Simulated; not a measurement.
Calculated with an electronic-structure code: SiNi₂O₄, relaxation

Input:

```yaml
crystal:
  lattice:
    - [0.0, 3.99069592, 3.99069592]
    - [3.99069592, 0.0, 3.99069592]
    - [3.99069592, 3.99069592, 0.0]
  atoms:
    - { symbol: Ni, position: [0.625, 0.625, 0.625] }
    - { symbol: Ni, position: [0.125, 0.625, 0.625] }
    - { symbol: Ni, position: [0.625, 0.625, 0.125] }
    - { symbol: Ni, position: [0.625, 0.125, 0.625] }
    - { symbol: Si, position: [0.0, 0.0, 0.0] }
    - { symbol: Si, position: [0.25, 0.25, 0.25] }
    - { symbol: O, position: [0.3685, 0.3685, 0.3685] }
    - { symbol: O, position: [0.3555, 0.8815, 0.8815] }
    - { symbol: O, position: [0.3685, 0.3685, 0.8945] }
    - { symbol: O, position: [0.8815, 0.3555, 0.8815] }
    - { symbol: O, position: [0.8945, 0.3685, 0.3685] }
    - { symbol: O, position: [0.8815, 0.8815, 0.8815] }
    - { symbol: O, position: [0.3685, 0.8945, 0.3685] }
    - { symbol: O, position: [0.8815, 0.8815, 0.3555] }
  symmetry: { detect: false, time_reversal: true }
kpoints:
  mp_grid: { grid: [5, 5, 5], shift: [0, 0, 0] }
magnetization:
  spin_polarized: true
scf:
  occupations: { method: fermi_dirac }
  lower_state_search: "off"
hamiltonian:
  pseudopotentials: { kind: paw }
  xc: pbe
  hubbard:
    projectors: all-electron-ortho-atomic
    sites: [{ species: Ni, l: d, u_eff: 3.3 }]
basis:
  ecutwfc: 420
  fft_grid_basis: typed
relax:
  max_steps: 60
  cell: { p_target: 0.0 }
output:
  forces: true
  stress: true
  eigenvalues: true
  bader: true
  populations: true
  elf: true
  write_potential: true
  volumetric_format: npy
  dos:
    e_range: [-12, 8]
    de: 0.05
    projected: { site_lists: { Ni: [Ni], O: [O], Si: [Si] } }
  write_density: true
checkpoint:
  read: saved_state
```

Run with:

```bash
dft run input.yaml --threads 2 --pin off --max-ram 4096MiB --backend cpu --events-out ev --progress --plain --runs-dir out
```

Origin of the cell: a database entry, scaled a little.

The smearing width isn't typed, so it takes its default of 0.1 eV.

The saved state is a converged single point of the same cell, with its larger moments on Ni1 up, Ni2 up, Ni3 up, Ni4 up.

The program first moved the atoms by about 0.01 Å at random, to leave a saddle point that the symmetry would hold.

Steps («new basis» is an SCF on plane waves selected anew at the same cell):

```tsv
step	ΔF (meV/atom)	max force component (eV/Å)	P (GPa)	volume (Å³)	SCF iterations	step was
1	0.0	0.480	14.19	127.11	9	accepted
2	-16.2	0.321	6.67	130.91	8	accepted
3	-20.6	0.076	-0.35	134.73	8	accepted
4	-20.8	0.018	-0.01	134.63	6	accepted
5	-20.8	0.000	0.00	134.64	6	accepted
6	-24.4	0.000	0.54	134.64	10	new basis
7	-24.3	0.000	0.02	134.98	6	accepted
8	-24.4	0.000	0.03	134.98	6	new basis
```

Step 1, with forces in eV/Å:

```xyz
14
Lattice="0.000 3.991 3.991 3.991 0.000 3.991 3.991 3.991 0.000" Properties=species:S:1:pos:R:3:forces:R:3 pbc="T T T" step=1
Ni    4.989    4.979    4.986    0.026    0.224    0.125
Ni    4.990    3.002    2.997   -0.066   -0.095   -0.061
Ni    2.989    3.001    4.992    0.070   -0.065   -0.063
Ni    2.994    4.995    3.000   -0.063   -0.064   -0.130
Si    0.006    0.004    0.007   -0.312   -0.131   -0.134
Si    1.995    2.005    1.994   -0.096   -0.480   -0.001
O     2.933    2.942    2.936    0.466    0.426    0.444
O     7.028    4.943    4.937   -0.088    0.131    0.212
O     5.034    5.040    2.949   -0.020   -0.050   -0.048
O     4.945    7.038    4.941    0.111   -0.235    0.223
O     2.946    5.044    5.032    0.055   -0.133    0.000
O     7.033    7.026    7.034    0.004    0.098   -0.003
O     5.043    2.951    5.040   -0.355    0.145   -0.265
O     4.933    4.944    7.041    0.271    0.229   -0.299
```

Step 2, with forces in eV/Å:

```xyz
14
Lattice="0.001 4.030 4.030 4.030 0.001 4.030 4.031 4.031 0.000" Properties=species:S:1:pos:R:3:forces:R:3 pbc="T T T" step=2
Ni    5.040    5.032    5.037    0.007    0.140    0.079
Ni    5.040    3.030    3.026   -0.054   -0.059   -0.032
Ni    3.018    3.030    5.041    0.058   -0.036   -0.051
Ni    3.025    5.046    3.030   -0.042   -0.056   -0.085
Si    0.004    0.005    0.005   -0.215   -0.101   -0.093
Si    2.016    2.024    2.015   -0.077   -0.321   -0.015
O     2.963    2.971    2.966    0.320    0.296    0.306
O     7.102    4.991    4.985   -0.077    0.102    0.160
O     5.088    5.091    2.975   -0.030   -0.031   -0.010
O     4.991    7.110    4.987    0.092   -0.175    0.162
O     2.973    5.094    5.087    0.053   -0.089   -0.021
O     7.105    7.103    7.106    0.000    0.046   -0.003
O     5.093    2.977    5.092   -0.238    0.116   -0.183
O     4.982    4.992    7.111    0.203    0.167   -0.215
```

Step 3, with forces in eV/Å:

```xyz
14
Lattice="0.000 4.069 4.069 4.069 0.000 4.069 4.069 4.069 0.000" Properties=species:S:1:pos:R:3:forces:R:3 pbc="T T T" step=3
Ni    5.086    5.088    5.088   -0.007    0.002   -0.003
Ni    5.086    3.055    3.053    0.001   -0.002    0.001
Ni    3.051    3.055    5.088    0.001   -0.004    0.000
Ni    3.052    5.090    3.054   -0.004   -0.008   -0.004
Si    0.000    0.004    0.002   -0.005   -0.006   -0.003
Si    2.034    2.038    2.036   -0.007   -0.008   -0.006
O     3.001    3.005    3.003   -0.070   -0.067   -0.069
O     7.170    5.039    5.038    0.075   -0.069   -0.069
O     5.136    5.139    3.003    0.073    0.075   -0.067
O     5.035    7.173    5.037   -0.068    0.073   -0.069
O     3.001    5.139    5.138   -0.067    0.076    0.073
O     7.171    7.174    7.173    0.071    0.075    0.070
O     5.136    3.004    5.138    0.073   -0.069    0.072
O     5.036    5.039    7.172   -0.068   -0.070    0.074
```

Step 4, with forces in eV/Å:

```xyz
14
Lattice="0.000 4.068 4.068 4.068 0.000 4.068 4.068 4.068 0.000" Properties=species:S:1:pos:R:3:forces:R:3 pbc="T T T" step=4
Ni    5.085    5.087    5.087   -0.005    0.005    0.000
Ni    5.084    3.055    3.052   -0.002   -0.003    0.000
Ni    3.050    3.055    5.087    0.003   -0.004   -0.002
Ni    3.051    5.089    3.053   -0.005   -0.008   -0.005
Si    0.000    0.004    0.002   -0.008   -0.007   -0.005
Si    2.034    2.038    2.036   -0.006   -0.011   -0.004
O     2.999    3.003    3.001   -0.007   -0.005   -0.007
O     7.170    5.037    5.035    0.016   -0.011   -0.009
O     5.136    5.140    3.001    0.015    0.017   -0.012
O     5.033    7.174    5.035   -0.010    0.012   -0.009
O     2.999    5.140    5.138   -0.011    0.017    0.016
O     7.170    7.174    7.172    0.015    0.018    0.015
O     5.136    3.002    5.138    0.011   -0.010    0.012
O     5.033    5.037    7.172   -0.007   -0.010    0.011
```

Step 6, with forces in eV/Å:

```xyz
14
Lattice="0.000 4.068 4.068 4.068 0.000 4.068 4.068 4.068 0.000" Properties=species:S:1:pos:R:3:forces:R:3 pbc="T T T" step=6
Ni    5.085    5.088    5.087    0.000    0.000    0.000
Ni    5.084    3.054    3.053    0.000    0.000    0.000
Ni    3.050    3.054    5.087    0.000    0.000    0.000
Ni    3.051    5.088    3.053    0.000    0.000    0.000
Si   -0.001    0.003    0.002    0.000    0.000    0.000
Si    2.033    2.037    2.036    0.000    0.000    0.000
O     2.998    3.002    3.000    0.000    0.000    0.000
O     7.171    5.036    5.035    0.000    0.000    0.000
O     5.137    5.141    3.001    0.000    0.000    0.000
O     5.032    7.174    5.035    0.000    0.000    0.000
O     2.998    5.140    5.139    0.000    0.000    0.000
O     7.171    7.174    7.173    0.000    0.000    0.000
O     5.137    3.002    5.139    0.000    0.000    0.000
O     5.032    5.036    7.173    0.000    0.000    0.000
```

Step 8, with forces in eV/Å:

```xyz
14
Lattice="0.000 4.071 4.071 4.071 0.000 4.071 4.071 4.071 0.000" Properties=species:S:1:pos:R:3:forces:R:3 pbc="T T T" step=8
Ni    5.089    5.093    5.091    0.000    0.000    0.000
Ni    5.089    3.057    3.055    0.000    0.000    0.000
Ni    3.053    3.057    5.091    0.000    0.000    0.000
Ni    3.053    5.093    3.055    0.000    0.000    0.000
Si   -0.001    0.003    0.002    0.000    0.000    0.000
Si    2.035    2.039    2.037    0.000    0.000    0.000
O     3.001    3.005    3.003    0.000    0.000    0.000
O     7.177    5.040    5.039    0.000    0.000    0.000
O     5.141    5.145    3.003    0.000    0.000    0.000
O     5.036    7.181    5.039    0.000    0.000    0.000
O     3.001    5.145    5.143    0.000    0.000    0.000
O     7.177    7.181    7.179    0.000    0.000    0.000
O     5.141    3.005    5.143    0.000    0.000    0.000
O     5.036    5.040    7.179    0.000    0.000    0.000
```

* Free energy lowered by: 24.4 meV/atom
* Volume change: 6.20 %
* Final pressure: 0.03 GPa
* Relaxation steps listed: 8
* Site moments at the end (small spheres, which read low): Ni1 +1.7, Ni2 +1.7, Ni3 +1.7, Ni4 +1.7 μB
* Total moment: 8.00 μB

Caveats: the displaced walk ended near the symmetry of the start; the magnetic state was chosen at the start cell and may not be the lowest after relaxing; the program displaced the start to leave a saddle point.

The run took 15 min on 2 threads of Arm Neoverse V2 (shared host), peak memory 1.4 GiB, from a saved density.
